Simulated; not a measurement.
## Be₅Fe: ⁵⁷Fe Mössbauer parameters

Cell: a Materials Project structure (computed, not necessarily an observed phase), taken as it stands.

Space group F-43m (No. 216); a = 5.8386 Å.

| site | Wyckoff | site symmetry | x | y | z |
| --- | --- | --- | --- | --- | --- |
| Be1 | 16e | .3m | 0.3758 | 0.6242 | 0.1242 |
| Be5 | 4b | -43m | 0.5000 | 0.5000 | 0.5000 |
| Fe | 4c | -43m | 0.7500 | 0.2500 | 0.7500 |

One atom of each set is listed; the run and its k-mesh use a cell of 6 atoms with edges of 4.13, 4.13, 4.13 Å.

All values are calculated (DFT, PBE, plane waves and PAW, scalar-relativistic, collinear spin, 420 eV cutoff, Γ-centred 8×8×8 k-points, Fermi–Dirac smearing 0.05 eV), not measured. Start moments as typed (μB): 3 on each Fe, none on the rest.

Isomer shifts (against α-Fe) follow from the electron density at the nucleus, δ = α(ρ − ρ₀), with α = -0.366 mm s⁻¹ a₀³ and ρ₀ = 14904.00 a₀⁻³ from a line fitted to 10 measured compounds at this level of theory (rms miss 0.11 mm/s). ΔE_Q = ½eQV_zz(1 + η²/3)^½ with Q = 0.160 b for the 14.4 keV state. B_c is the Fermi-contact field along the atom's own moment; orbital and dipolar fields are not included.

Question: Where do the absorption lines lie when the magnetic splitting is averaged out (above the ordering temperature, with the gradients of this state)?

Answer: Fe (1 atom a cell): δ = 0.15, |ΔE_Q| = 0.00 mm/s, a single line at 0.15 mm/s.

Question: And the six lines of Fe from the contact field alone, leaving the quadrupole term aside?

Answer: With |B_c| = 6.6 T and nuclear moments 0.090604 and -0.15532 μN the lines lie at -0.91, -0.46, -0.01, 0.32, 0.77, 1.22 mm/s, in the ratio 3:2:1:1:2:3 for a powder.

The magnetic order is the one that the run reached from its start moments, not necessarily the measured one. Semilocal functionals underestimate the core's spin polarisation, so contact fields of ionic iron come out too small in magnitude. On Fe B_c is a small difference of large parts, and can be wrong severalfold and even in sign.

Hardware: 1 thread of Arm Neoverse N1 (aarch64; 8 cores open to the job, memory cap 2.5 GiB, no GPU), a shared host with a load of 0.4 a core. Wall time 22 s, CPU time 22 s, peak memory 0.42 GiB.
